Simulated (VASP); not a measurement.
Crystal: In2Au.

```
Au In
1.0
     0.00000    3.25100    3.25100
     3.25100    0.00000    3.25100
     3.25100    3.25100    0.00000
Au In
1 2
Direct
  0.00000 0.00000 0.00000
  0.75000 0.75000 0.75000
  0.25000 0.25000 0.25000
```

- Program: VASP 6.6.1
- Task: relaxation of cell and atoms
- Functional: RPBE
- Dispersion: D3
- Potentials or basis: VASP PAW PBE potentials, release 64 (Au, In_d)
- Cutoff: 600 eV
- k mesh: 7 × 7 × 7
- Occupations: fermi-dirac, width 0.05 eV
- Spin: no spin polarisation

At the start: pressure 5.1 GPa; volume 22.91 Å³/atom.

Question: How do energy, volume and symmetry change on relaxing?

Answer: Over 3 steps the energy falls by 31.8 meV/atom and the volume is 25.04 Å³/atom (+9.3 %); space group Fm-3m (No. 225, to 0.05 Å).

The path:
| step | energy change (eV) | largest force (eV/Å) | pressure (GPa) | volume (Å³) |
| --- | --- | --- | --- | --- |
| 1 | 0.0000 | 0.0000 | 5.11 | 68.72 |
| 2 | -0.0932 | 0.0000 | -0.68 | 76.25 |
| 3 | -0.0955 | 0.0000 | 0.03 | 75.13 |

Final structure:
```
CELL_PARAMETERS angstrom
0.00000 3.34913 3.34913
3.34913 0.00000 3.34913
3.34913 3.34913 0.00000
ATOMIC_POSITIONS crystal
Au 0.00000 0.00000 0.00000
In 0.75000 0.75000 0.75000
In 0.25000 0.25000 0.25000
```

Caveat: the PAW data sets were made with another functional, which shifts forces and pressure a little; pairwise dispersion overbinds metals, which lowers pressure and volume.

Timing: the RPBE+D3 cell relaxation behind this (3 atoms in its input) took 3 min of wall time on one MPI rank of AMD EPYC 7R43 (Zen 3). The command was `mpirun -np 1 vasp_std > vasp.out`. The host was shared, so the time is rough.
